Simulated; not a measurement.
# SiO2: gradients and densities at the nuclei, part 2 of 3

Aim: the electric field gradients, contact densities and, where there is spin, contact fields at the nuclei of SiO2, and how far they depend on positions and on the level of theory. The cell is a computed entry of the Materials Project. Planned: a single point, then r2SCAN, then a check of total_charge.

DFT, PBE, plane-wave PAW, default files, scalar-relativistic, as far as a step names no other.

**3. Functional r2SCAN**

Input file input.yaml:

```yaml
crystal:
  lattice:
    - [-4.9393256506, 4.2581887039, 2.5507244675]
    - [4.9393256506, -4.2581887039, 2.5507244675]
    - [4.9393256506, 4.2581887039, -2.5507244675]
  atoms:
    - { symbol: Si, position: [0.14906601, 0.59266364, 0.74242086] }
    - { symbol: Si, position: [0.85024278, 0.40664515, 0.25757914] }
    - { symbol: Si, position: [0.14906601, 0.90664515, 0.05640237] }
    - { symbol: Si, position: [0.85024278, 0.09266364, 0.94359763] }
    - { symbol: O, position: [0.0782351, 0.35203353, 0.84823876] }
    - { symbol: O, position: [0.93768742, 0.93768742, 0.0] }
    - { symbol: O, position: [0.50379477, 0.85203353, 0.77379843] }
    - { symbol: O, position: [0.50379477, 0.22999634, 0.15176124] }
    - { symbol: O, position: [0.87751537, 0.22555494, 0.15196043] }
    - { symbol: O, position: [0.07359451, 0.72555494, 0.84803957] }
    - { symbol: O, position: [0.93768742, 0.43768742, 0.5] }
    - { symbol: O, position: [0.0782351, 0.72999634, 0.22620157] }
kpoints:
  mp_grid: { grid: [5, 5, 5] }
scf:
  occupations: { method: fermi_dirac, width: 0.02 }
hamiltonian:
  xc: r2scan
  pseudopotentials: { kind: paw }
output:
  forces: true
  stress: true
  populations: true
  efg: { quadrupole_moments_barn: { O: -0.02558 }, contact_densities: true }
```

Started as:

```bash
$ dft run input.yaml --threads 1 --pin off --max-ram 2560MiB --backend cpu --events-out ev --progress --plain --runs-dir out
```

The program printed:

```text
Warning: RAYON_NUM_THREADS=1 ignored (pool sized by the plan → 1); use --threads N
Engine: dft, aarch64-unknown-linux-gnu
Pseudopotentials: kind: paw
Pseudopotential: Si, paw, valence charge 4, recommended cutoff 500 eV (meta_gga), Si.paw
Pseudopotential: O, paw, valence charge 6, recommended cutoff 500 eV (meta_gga), O.paw
Functional definition: r2SCAN
  parameter k0 = 0.174
  parameter k1 = 0.065
  parameter a1 = 4.9479
  exchange = r2scan_x(k0 = k0, k1 = k1, a1 = a1)
  correlation = r2scan_c
Crystal: 12 atoms, lattice volume = 214.593 Å³
Basis set: ecut = 500 eV, 5461 PW (Γ), exchange–correlation on 216×216×216 points (64 copies of the dense FFT grid, shifted against one another)
Bands: 44, of which v1, the nominal top of the filled ones, is band 32 counted from 1 (31 counted from 0)
Symmetry: 4 space group operations
Space group: Ima2 (ITA 46), of the structure as read, at distance tolerance 6.0e-5 Å
k-points: 27 of 125 (time reversal used)
Non-local potential: Si, projectors of the file, l = 0: 2, l = 1: 2, l = 2: 2
Non-local potential: O, projectors of the file, l = 0: 2, l = 1: 2, l = 2: 1
PAW form: soft (Blöchl's): semilocal exchange-correlation on the pseudo side does not see the compensation charge
PAW frozen core: Si, regenerated for the run's functional (the file was generated under x = pbe(κ = 0.804, μ = 0.2195149727645171), c = pbe(β = 0.06672455060314922))
PAW frozen core: O, regenerated for the run's functional (the file was generated under x = pbe(κ = 0.804, μ = 0.2195149727645171), c = pbe(β = 0.06672455060314922))
PAW one-centre angular grid: Si, 302 points (default); XC on 160 Gauss nodes
PAW one-centre angular grid: O, 302 points (default); XC on 160 Gauss nodes
Initial density: superposition of atomic densities (neutral atoms: chi_scale 0, normalization atom), corrected by the library's trained network
Initial wavefunctions: pseudopotential atomic-orbital guess
Functional: x = r2scan, c = r2scan; τ floored in thin density (d = 2e-4 eV/Å³)
SCF iter   1: F=—  HF=-7119.846124 eV  |F-HF|=—  |Δ(HF+E_count)|=         —  Δρ=6.26e-3  dr2=8.41e-2  dr2_τ=1.06e0  ethr=1.77e-3  ⟨swp⟩=7.8  Hψ=6469  notcnv=0  defer=21
preconditioner: auto → Resta (q_TF=auto, 2.230 Å⁻¹)  ε∞=2.3  [insulator: Δε(μ)=6.567 eV  Ē_g=17.755 eV  σ=0.020 eV  W_gap=1.00  n_scr=40 (ndim 8)  ℏωp=20.3 eV  f_vac=0.357  D(μ)=0.00/eV (n_scr^D=0)  ε∞_Penn≈2.3  vacuum switching on, ρ_ref=2.3e-2 e/Å³]
SCF iter   2: F=—  HF=-7120.182537 eV  |F-HF|=—  |Δ(HF+E_count)|=   3.36e-1  Δρ=3.95e-3  dr2=2.04e-2  dr2_τ=2.01e-3  ethr=1.31e-4  ⟨swp⟩=3.5  Hψ=2679  notcnv=0  defer=132
SCF iter   3: F=—  HF=-7120.182996 eV  |F-HF|=—  |Δ(HF+E_count)|=   4.58e-4  Δρ=7.58e-4  dr2=9.57e-4  dr2_τ=2.42e-4  ethr=3.19e-5  ⟨swp⟩=4.0  Hψ=2191  notcnv=0  defer=132
SCF iter   4: F=—  HF=-7120.183033 eV  |F-HF|=—  |Δ(HF+E_count)|=   3.71e-5  Δρ=2.40e-4  dr2=7.62e-5  dr2_τ=1.54e-5  ethr=1.50e-6  ⟨swp⟩=2.0  Hψ=2081  notcnv=0  defer=132
SCF iter   5: F=—  HF=-7120.183226 eV  |F-HF|=—  |Δ(HF+E_count)|=   1.94e-4  Δρ=7.24e-5  dr2=3.80e-6  dr2_τ=9.86e-7  ethr=1.19e-7  ⟨swp⟩=2.0  Hψ=1881  notcnv=0  defer=132
SCF iter   6: F=—  HF=-7120.183230 eV  |F-HF|=—  |Δ(HF+E_count)|=   3.58e-6  Δρ=1.87e-5  dr2=6.71e-7  dr2_τ=3.78e-8  ethr=5.94e-9  ⟨swp⟩=2.0  Hψ=1920  notcnv=0  defer=132
SCF iter   7: F=-7120.183230 eV  HF=-7120.183230 eV  |F-HF|=6.36e-9  |Δ(HF+E_count)|=   1.48e-7  Δρ=3.40e-6  dr2=1.59e-8  dr2_τ=2.16e-9  ethr=1.56e-10  ⟨swp⟩=12.6  Hψ=7066  notcnv=0
SCF 1 converged in 7 iterations: F = -7120.183230 eV  dr2 = 1.59e-8
SCF converged after 7 iterations
Free energy (F): -7120.183230 eV
Harris-Foulkes:  -7120.183230 eV  (|F-HF|=6.36e-9)
Internal energy: -7120.183230 eV  (E = F + TS)
E sigma→0 (E₀):  -7120.183230 eV
Fermi energy:    2.324778 eV
--- Per-component energies (eV) ---
  E_band       = -515.605328
  E_kinetic    = 1620.737701
  E_local      = -5978.703465  (includes V_loc(G=0)·N_el)
  E_nonlocal   = 471.979591
  E_hartree    = 2340.545417
  E_xc         = -799.914768
  E_vxc        = -1059.389966  (∫ρ·V_xc dr)
  E_paw        = -3367.805231  (= ΣΔE_a)
  E_vpaw       = -318.482875  (= ΣTr[D̂ρ^β])
  E_aug_tail   = 0.008229  (compensation charges beyond the density's cutoff)
  E_vtau       = 67.154932  (kinetic-family band-sum trace: ∫τ·v_τ [+ j·A + Jᵃ·Aᵃ] dr)
  E_ewald      = -1406.469445
  E_core_change = -0.561259  (= ΣΔE_core)
  E_smearing   = -0.000000  (= −TS)
  E_closure    = 0.000000  (closes the sum)
  Σ components = -7120.183230   (vs F -7120.183230, Δ=0.00e0)
--- Forces (eV/Å), atoms counted from 1 ---
  atom   1  Si     0.03736273     0.04066699    -0.00653155
  atom   2  Si    -0.03736273    -0.04066699    -0.00653155
  atom   3  Si    -0.03736273     0.04066699    -0.00653155
  atom   4  Si     0.03736273    -0.04066699    -0.00653155
  atom   5  O     -0.01434097    -0.00373422     0.00429750
  atom   6  O     -0.00000000     0.00000000     0.00108779
  atom   7  O     -0.01434097     0.00373422     0.00429750
  atom   8  O      0.01434097     0.00373422     0.00429750
  atom   9  O     -0.00000000     0.01270172     0.00337220
  atom  10  O     -0.00000000    -0.01270172     0.00337220
  atom  11  O      0.00000000    -0.00000000     0.00108779
  atom  12  O      0.01434097    -0.00373422     0.00429750
  max |Σ_I F_I| component: 1.62e-5 eV/Å
--- Stress (GPa, compression-positive) ---
       -0.057043       0.000000       0.000000
        0.000000       0.025295       0.000000
        0.000000       0.000000      -0.091906
  P = ⅓ Tr σ = -0.0412 GPa (-0.412 kbar)
--- PAW observables at the nuclei: V_zz in 10²¹ V/m², potentials from the cell's mean, atoms counted from 1 ---
  atom   1  Si V_zz =    +0.618697   η = 0.6352   by run symmetry: allowed
            electrostatic potential = -1350.946299 V   contact ρ = 12779.542735 e/Å³
  atom   2  Si V_zz =    +0.618697   η = 0.6352   by run symmetry: allowed
            electrostatic potential = -1350.946299 V   contact ρ = 12779.542735 e/Å³
  atom   3  Si V_zz =    +0.618697   η = 0.6352   by run symmetry: allowed
            electrostatic potential = -1350.946299 V   contact ρ = 12779.542735 e/Å³
  atom   4  Si V_zz =    +0.618697   η = 0.6352   by run symmetry: allowed
            electrostatic potential = -1350.946299 V   contact ρ = 12779.542735 e/Å³
  atom   5  O  V_zz =    +9.109952   η = 0.1942   by run symmetry: allowed   C_q = -5.6347 MHz
            electrostatic potential = -616.108420 V   contact ρ = 2148.467753 e/Å³
  atom   6  O  V_zz =    +9.827672   η = 0.0851   by run symmetry: allowed   C_q = -6.0786 MHz
            electrostatic potential = -616.086133 V   contact ρ = 2147.777561 e/Å³
  atom   7  O  V_zz =    +9.109952   η = 0.1942   by run symmetry: allowed   C_q = -5.6347 MHz
            electrostatic potential = -616.108420 V   contact ρ = 2148.467753 e/Å³
  atom   8  O  V_zz =    +9.109952   η = 0.1942   by run symmetry: allowed   C_q = -5.6347 MHz
            electrostatic potential = -616.108420 V   contact ρ = 2148.467753 e/Å³
  atom   9  O  V_zz =    +9.164678   η = 0.1565   by run symmetry: allowed   C_q = -5.6686 MHz
            electrostatic potential = -616.089086 V   contact ρ = 2148.433507 e/Å³
  atom  10  O  V_zz =    +9.164678   η = 0.1565   by run symmetry: allowed   C_q = -5.6686 MHz
            electrostatic potential = -616.089086 V   contact ρ = 2148.433507 e/Å³
  atom  11  O  V_zz =    +9.827672   η = 0.0851   by run symmetry: allowed   C_q = -6.0786 MHz
            electrostatic potential = -616.086133 V   contact ρ = 2147.777561 e/Å³
  atom  12  O  V_zz =    +9.109952   η = 0.1942   by run symmetry: allowed   C_q = -5.6347 MHz
            electrostatic potential = -616.108420 V   contact ρ = 2148.467753 e/Å³
--- Band table (eV; the first three rows and the last of 27) ---
  k-point 0: bands = ["-21.2600", "-20.3298", "-19.8853", "-19.7847", "-19.2857", "-19.2145", "-19.2022", "-19.1907", "-9.4965", "-9.1375", "-8.6288", "-6.5805", "-6.4911", "-6.3118", "-6.2801", "-5.8483", "-4.3537", "-3.8799", "-3.4536", "-3.3115", "-2.9435", "-2.8225", "-2.8015", "-2.7225", "-2.2369", "-2.2322", "-1.9989", "-1.9967", "-1.8769", "-1.3898", "-1.2903", "-1.1704", "5.5258", "8.7230", "9.0380", "9.2777", "9.5221", "9.6849", "9.7481", "9.7747", "10.2802", "10.3201", "10.9035", "11.1460"]
  k-point 1: bands = ["-21.2170", "-20.4494", "-19.9353", "-19.6627", "-19.2720", "-19.2176", "-19.1986", "-19.1926", "-9.6894", "-9.1906", "-8.2982", "-6.6372", "-6.4443", "-6.3284", "-6.2576", "-5.9057", "-4.3291", "-3.8787", "-3.4685", "-3.2863", "-2.9584", "-2.9048", "-2.8176", "-2.7290", "-2.4030", "-2.2290", "-2.1022", "-2.0229", "-1.6162", "-1.3587", "-1.3184", "-1.0956", "5.7518", "8.2208", "8.9900", "9.3264", "9.4671", "9.5899", "9.8214", "10.0932", "10.1926", "10.5707", "10.7890", "11.2348"]
  k-point 2: bands = ["-21.1204", "-20.6432", "-19.9531", "-19.5621", "-19.2444", "-19.2170", "-19.1992", "-19.1930", "-9.9228", "-9.1934", "-7.8946", "-6.7589", "-6.3520", "-6.3319", "-6.2168", "-6.0408", "-4.2776", "-3.8824", "-3.4419", "-3.2876", "-3.1631", "-2.9195", "-2.7960", "-2.7510", "-2.5018", "-2.3378", "-2.1108", "-2.0618", "-1.4299", "-1.3385", "-1.2589", "-1.0212", "6.3396", "7.3200", "9.1079", "9.2823", "9.3358", "9.6387", "9.8953", "10.1420", "10.4080", "10.5496", "10.7860", "11.2242"]
  k-point 26: bands = ["-20.9766", "-20.6910", "-20.3193", "-19.2659", "-19.2429", "-19.2218", "-19.2025", "-19.1863", "-10.4426", "-8.4484", "-7.7700", "-7.0195", "-6.6751", "-6.3155", "-6.0477", "-5.9098", "-4.2092", "-3.9581", "-3.5076", "-3.4510", "-3.1468", "-2.9845", "-2.8494", "-2.6704", "-2.5560", "-2.4032", "-2.1967", "-2.0482", "-1.4250", "-1.3329", "-0.9868", "-0.9586", "6.8976", "7.9847", "8.1705", "8.2269", "9.2350", "9.4993", "10.0845", "10.3713", "10.6304", "10.8648", "11.1577", "11.2746"]
--- Löwdin populations: 12 sites ---
  site symbol       q [e]
     0     Si      2.1148
     1     Si      2.1148
     2     Si      2.1148
     3     Si      2.1148
     4      O      6.8325
     5      O      6.8282
     6      O      6.8325
     7      O      6.8325
     8      O      6.8356
     9      O      6.8356
    10      O      6.8282
    11      O      6.8325
  spilling = 0.013800 (of n_electrons = 64.000000)
```

Run time: 77 s. Hardware: 1 thread of Arm Neoverse V1, shared host; peak memory 1.1 GiB.

State: gap on the mesh 6.46 eV, largest force 0.056 eV/Å, pressure 0.0 GPa.

Beside the values of step 2 (V_zz in 10²¹ V/m²):

```csv
site,atoms,"V_zz, PBE","V_zz, r2SCAN","η, PBE","η, r2SCAN"
Si,"1, 2, 3, …",0.63,0.62,0.61,0.64
O5,"5, 7, 8, …",9.23,9.11,0.19,0.19
O6,"6, 11",9.93,9.83,0.08,0.09
O9,"9, 10",9.30,9.16,0.16,0.16
```

The sizes of the gradients above 0.15 moved by 1.3 % in the median, 1.8 % at the site that moves most (small gradients counted from 0.15; Si, 0.630 to 0.619). The cutoff follows the datasets, from 420 to 500 eV.

(Continued in part 3 of 3.)
